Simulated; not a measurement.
This ZrGe structure is the end of a relaxation. The cell was found from a structure generator's guess, not taken from experiment.

The calculation used an electronic-structure code, DFT PBE, scalar-relativistic, plane waves, PAW. Cutoff 420 eV, Γ-centred mesh, Gaussian smearing, no spin polarisation.

```
CELL_PARAMETERS angstrom
3.07902 0.00000 0.00000
-1.53951 2.66651 0.00000
0.00000 0.00000 5.46541
ATOMIC_POSITIONS crystal
Zr 0.00000 0.00000 0.00000
Ge 0.00000 0.00000 0.50000
```

The zero of energy is the elements' standard structures at the same level; no fitted shifts are applied.

Task: Find its symmetry and describe it.

Result: P6/mmm (No. 191). Conventional cell: a = 3.079 Å, c = 5.465 Å. Zr is surrounded by 2 Ge at 2.73 Å and 6 Zr at 3.08 Å; Ge has 2 Zr at 2.73 Å and 6 Ge at 3.08 Å.

Task: What is its formation energy per atom?

Result: +0.25 eV/atom. It can't be a ground state, since the elements alone are lower.

Task: Is it a metal?

Result: Yes, bands cross the Fermi level on the 24×24×10 mesh.

The last run used a 24×24×10 mesh (in the run's order of axes) for its 2-atom cell and Gaussian smearing of 0.10 eV. Symmetry constrained the relaxation, so the result can be a saddle point. Another cell of ZrGe relaxed alike, in Pnma (a Materials Project cell), lies 1.06 eV/atom lower, so this cell isn't the stable form at this level.

Wall-clock times, where recorded: PBE single point (2 runs, 2 atoms), 1.7 to 4.4 s each; PBE cell relaxation (3 runs, 2 to 8 atoms), 13 s to 12 min each. They ran on one thread of Intel Xeon at 2.7 GHz. This isn't a like-for-like benchmark. The hosts were shared with other jobs. The program was a development build.
